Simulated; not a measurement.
**CaHCl: computed properties**

The calculation used DFT PBE+D3(BJ), scalar-relativistic, plane waves, PAW.

Cutoff 420 eV; k points 6×6×4 on the computed 6-atom cell (Γ-centred); Gaussian smearing, width 0.02 eV; no spin polarisation.

The structure is relaxed at this level of theory with its symmetry kept. Whether it is the stable form of this composition wasn't checked.

```yaml
crystal:
  lattice:
    - [3.78608, 0.00000, 0.00000]
    - [0.00000, 3.78608, 0.00000]
    - [0.00000, 0.00000, 6.77976]
  atoms:
    - { symbol: Ca, position: [0.00000, 0.50000, 0.19230] }
    - { symbol: Ca, position: [0.50000, 0.00000, 0.80770] }
    - { symbol: H, position: [0.00000, 0.00000, 0.00000] }
    - { symbol: H, position: [0.50000, 0.50000, 0.00000] }
    - { symbol: Cl, position: [0.00000, 0.50000, 0.65184] }
    - { symbol: Cl, position: [0.50000, 0.00000, 0.34816] }
```

(1) Kohn–Sham band gap?

(2) Löwdin character of the top 1 eV of the valence band?

(3) Electron masses at the edge by Cartesian direction of the standard setting (m_e; degenerate bands sorted by energy; no spin-orbit coupling)?

(4) Hole masses at the edge by Cartesian direction of the standard setting (m_e; degenerate bands sorted by energy; no spin-orbit coupling)?

(5) Electronic dielectric constant xx, yy, zz of the standard setting (independent particles)?

(6) Bader charges (e)?

Answers

(1) 3.82 eV, indirect from (-0.073, -0.073, -0.500) to Z.

(2) H 1s 64 %, Cl 3p 26 %, unprojected 7 %.

(3) x: 0.54; y: 0.54; z: 1.0.

(4) x: 5.5; y: 5.5; z: 6.7.

(5) 4.1, 4.1, 4.1.

(6) Ca (2 in the cell) 1.49, H (2 in the cell) -0.69, Cl (2 in the cell) -0.80.

Cost: 4 runs of about 1.7 core-minutes in all, on Intel Xeon Platinum 8488C (Sapphire Rapids) (shared hosts).